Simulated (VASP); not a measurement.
**ZrPt under changes of volume**

One of the cells (18.495 Å³/atom); the others are scaled copies at fixed shape and fractional positions:

```xyz
2
Lattice="3.3319 0.0000 0.0000 0.0000 3.3319 0.0000 0.0000 0.0000 3.3319" Properties=species:S:1:pos:R:3 pbc="T T T"
Pt    0.0000    0.0000    0.0000
Zr    1.6660    1.6660    1.6660
```

```yaml
Program: VASP 6.6.1
Functional: PBE
Potentials_or_basis: VASP PAW PBE potentials, release 64 (Pt, Zr_sv)
Cutoff: 520 eV
k_mesh: 8 × 8 × 8
Occupations: fermi-dirac, width 0.05 eV
Spin: no spin polarisation
```

```csv
volume (Å³/atom),energy over the lowest point (meV/atom),pressure (GPa)
17.044,114.88,21.7
17.407,71.45,16.5
17.770,39.38,11.8
18.495,4.65,3.7
18.858,0.00,0.3
19.220,?,?
```

Q: What does the run at 19.220 Å³/atom give?

A: Energy over the lowest point 2.70 meV/atom; pressure -2.8 GPa.

Worked out: A Birch-Murnaghan fit of order 3 (a polynomial in V^(-2/3)) to the other rows has its minimum at 18.90 Å³/atom, just outside them, with B0 = V·E''(V) = 167 GPa and B' = 4.6. It gives 2.67 meV/atom at 19.220 Å³/atom, against the run's 2.70, and -dE/dV = -2.7 GPa, against -2.8.

Energies are extrapolated to zero smearing.

Cost: 6 timed runs behind this (PBE equation of state; inputs of 2 atoms) needed 10 to 20 s of wall time each (median 15 s), on one MPI rank of Intel Xeon Platinum 8488C (Sapphire Rapids). Launch command: `mpirun -np 1 vasp_std > vasp.out`. The hosts were shared with other jobs.
